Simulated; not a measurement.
Crystal: SiTe2.

```
Te Si
1.0
     3.80047    0.00000    0.00000
    -1.90024    3.29130    0.00000
     0.00000    0.00000    7.07909
Te Si
2 1
Direct
  0.66667 0.33333 0.22659
  0.33333 0.66667 0.77341
  0.00000 0.00000 0.00000
```

The cell comes from a database or a generator and needn't be the stable form of this composition.

Below is the output of the program for this cell. Logs are shortened: lines on timing, memory, paths and dates and some standing lists are left out, and cuts for length are marked.

```text
Warning: RAYON_NUM_THREADS=2 ignored (pool sized by the plan → 2); use --threads N
Engine: dft, aarch64-unknown-linux-gnu
Pseudopotentials: kind: paw
Pseudopotential: Te, paw, valence charge 16, recommended cutoff 420 eV (normal), Te.paw
Pseudopotential: Si, paw, valence charge 4, recommended cutoff 420 eV (normal), Si.paw
Functional definition: PBEsol
  exchange = pbesol_x
  correlation = pbesol_c
Crystal: 3 atoms, lattice volume = 88.549 Å³
Basis set: ecut = 420 eV, 1739 PW (Γ), exchange–correlation on 54×54×96 points (8 copies of the dense FFT grid, shifted against one another)
Bands: 22, of which v1, the nominal top of the filled ones, is band 18 counted from 1 (17 counted from 0)
Symmetry: 12 space group operations
Space group: P-3m1 (ITA 164), of the structure as read, at distance tolerance 4.5e-5 Å
k-points: 35 of 256
Non-local potential: Te, projectors of the file, l = 0: 2, l = 1: 2, l = 2: 2, l = 3: 2
Non-local potential: Si, projectors of the file, l = 0: 2, l = 1: 2, l = 2: 2
PAW form: soft (Blöchl's): semilocal exchange-correlation on the pseudo side does not see the compensation charge
PAW frozen core: Te, regenerated for the run's functional, and the local potential with it (the file was generated under x = pbe(κ = 0.804, μ = 0.2195149727645171), c = pbe(β = 0.06672455060314922))
PAW frozen core: Si, regenerated for the run's functional, and the local potential with it (the file was generated under x = pbe(κ = 0.804, μ = 0.2195149727645171), c = pbe(β = 0.06672455060314922))
PAW one-centre angular grid: Te, 590 points (default); XC on 64 Gauss nodes
PAW one-centre angular grid: Si, 110 points (default); XC on 64 Gauss nodes
Initial density: superposition of atomic densities (neutral atoms: chi_scale 0, normalization atom), corrected by the library's trained network
Initial wavefunctions: pseudopotential atomic-orbital guess
Functional: x = pbesol(κ = 0.804, μ = 0.12345679012345678), c = pbesol(β = 0.046)
SCF iter   1: F=—  HF=-14424.465621 eV  |F-HF|=—  |Δ(HF+E_count)|=         —  Δρ=2.57e-3  dr2=7.51e-3  ethr=1.77e-3  ⟨swp⟩=6.8  Hψ=3989  notcnv=0
preconditioner: auto → LDOS  [metal: Δε(μ)=0.024 eV  Ē_g=8.426 eV  σ=0.050 eV  W_gap=0.12  n_scr=22 (ndim 8)  ℏωp=15.8 eV  f_vac=0.057  D(μ)=1.42/eV (n_scr^D=2)  β→1.0]
SCF iter   2: F=—  HF=-14424.463303 eV  |F-HF|=—  |Δ(HF+E_count)|=   2.32e-3  Δρ=7.10e-4  dr2=6.82e-4  ethr=2.09e-5  ⟨swp⟩=2.0  Hψ=1469  notcnv=0
SCF iter   3: F=—  HF=-14424.463303 eV  |F-HF|=—  |Δ(HF+E_count)|=   7.20e-7  Δρ=3.79e-4  dr2=3.00e-4  ethr=1.89e-6  ⟨swp⟩=2.0  Hψ=1404  notcnv=0
SCF iter   4: F=—  HF=-14424.463230 eV  |F-HF|=—  |Δ(HF+E_count)|=   7.38e-5  Δρ=1.26e-4  dr2=1.93e-5  ethr=8.32e-7  ⟨swp⟩=2.0  Hψ=1263  notcnv=0
SCF iter   5: F=—  HF=-14424.463218 eV  |F-HF|=—  |Δ(HF+E_count)|=   1.13e-5  Δρ=2.90e-5  dr2=1.51e-6  ethr=5.37e-8  ⟨swp⟩=2.0  Hψ=1403  notcnv=0
SCF iter   6: F=-14424.463218 eV  HF=-14424.463218 eV  |F-HF|=3.31e-8  |Δ(HF+E_count)|=   4.38e-7  Δρ=6.21e-6  dr2=6.23e-8  ethr=2.78e-10  ⟨swp⟩=8.6  Hψ=5696  notcnv=0
SCF 1 converged in 6 iterations: F = -14424.463218 eV  dr2 = 6.23e-8
  greatest PAW one-centre occupation: 0.998 electrons in one spin orbital (limit 2), on the Te atom at site 1 (counted from 0), in its partial waves of l = 2
SCF converged after 6 iterations
Free energy (F): -14424.463218 eV
Harris-Foulkes:  -14424.463218 eV  (|F-HF|=3.31e-8)
Internal energy: -14424.451898 eV  (E = F + TS)
E sigma→0 (E₀):  -14424.457558 eV
Entropy (-TS):   -0.011320 eV (-3.773 meV/atom)
Fermi energy:    7.646308 eV
--- Per-component energies (eV) ---
  E_band       = -539.689269
  E_kinetic    = 402.296735
  E_local      = -2898.860864  (includes V_loc(G=0)·N_el)
  E_nonlocal   = -591.041239
  E_hartree    = 1783.059567
  E_xc         = -301.534652
  E_vxc        = -255.333530  (∫ρ·V_xc dr)
  E_paw        = -9668.049442  (= ΣΔE_a)
  E_vpaw       = -762.882343  (= ΣTr[D̂ρ^β])
  E_aug_tail   = -0.000401  (compensation charges beyond the density's cutoff)
  E_ewald      = -3151.102793
  E_core_change = 0.781191  (= ΣΔE_core)
  E_smearing   = -0.011320  (= −TS)
  E_closure    = -0.000000  (closes the sum)
  Σ components = -14424.463218   (vs F -14424.463218, Δ=0.00e0)
--- Forces (eV/Å), atoms counted from 1 ---
  atom   1  Te     0.00000000     0.00000000     0.07933790
  atom   2  Te    -0.00000000    -0.00000000    -0.07933790
  atom   3  Si    -0.00000000     0.00000000     0.00000000
  max |Σ_I F_I| component: 1.16e-18 eV/Å
--- Stress (GPa, compression-positive) ---
       -2.256230      -0.000000      -0.000000
       -0.000000      -2.256230      -0.000000
       -0.000000      -0.000000      -0.156285
  P = ⅓ Tr σ = -1.5562 GPa (-15.562 kbar)
--- Band table (eV; the first three rows and the last of 35) ---
  k-point 0: bands = ["-28.9305", "-28.9305", "-28.9302", "-28.9302", "-28.8831", "-28.8831", "-28.8804", "-28.8804", "-28.8685", "-28.8669", "-5.7887", "-3.8338", "1.2630", "6.6873", "7.0197", "7.0197", "7.5621", "7.5621", "8.5556", "10.7105", "10.9523", "10.9523"]
  k-point 1: bands = ["-28.9305", "-28.9305", "-28.9301", "-28.9301", "-28.8830", "-28.8830", "-28.8805", "-28.8805", "-28.8684", "-28.8670", "-5.7581", "-3.9226", "1.5672", "5.8288", "7.0104", "7.0104", "7.5880", "7.5880", "9.0507", "10.6159", "10.8870", "10.8870"]
  k-point 2: bands = ["-28.9305", "-28.9305", "-28.9302", "-28.9302", "-28.8829", "-28.8829", "-28.8806", "-28.8806", "-28.8682", "-28.8672", "-5.7254", "-4.0106", "1.9395", "5.1075", "7.0018", "7.0018", "7.6136", "7.6136", "9.3373", "10.5414", "10.8232", "10.8232"]
  k-point 34: bands = ["-28.9276", "-28.9270", "-28.9244", "-28.9241", "-28.8862", "-28.8843", "-28.8839", "-28.8817", "-28.8628", "-28.8627", "-3.1318", "-2.9581", "-0.3780", "2.7346", "3.1285", "3.8175", "6.4389", "6.6780", "8.6448", "10.9172", "11.0217", "12.1114"]
```

Task: Write the input and the command behind it.

Result: Single point with PBEsol, no spin polarisation. The files as run (others can give the same):

input.yaml
```yaml
crystal:
  lattice:
    - [3.8004703723, 0.0, 0.0]
    - [-1.9002351861, 3.2913038887, 0.0]
    - [0.0, 0.0, 7.0790864]
  atoms:
    - { symbol: Te, position: [0.6666666667, 0.3333333333, 0.2265916] }
    - { symbol: Te, position: [0.3333333333, 0.6666666667, 0.7734084] }
    - { symbol: Si, position: [0.0, 0.0, 0.0] }
hamiltonian:
  xc: pbesol
  pseudopotentials: { kind: paw }
kpoints:
  mp_grid: { grid: [8, 8, 4] }
scf:
  occupations: { method: fermi_dirac, width: 0.05 }
output:
  forces: true
  stress: true
  eigenvalues: true
  write_density: true
  write_potential: true
  elf: true
  volumetric_format: npy
```

Potentials or basis: built-in PAW.
Launch:
```bash
$ dft run input.yaml --threads 2 --pin off --max-ram 5632MiB --backend cpu --events-out ev --progress --plain --runs-dir out
```

Caveat: this functional lacks dispersion, which binds the layers, so the pressure and a relaxed spacing across them are unreliable; the PAW data sets come from PBE, with cores solved anew for the run's functional, which leaves a small shift of forces and pressure.
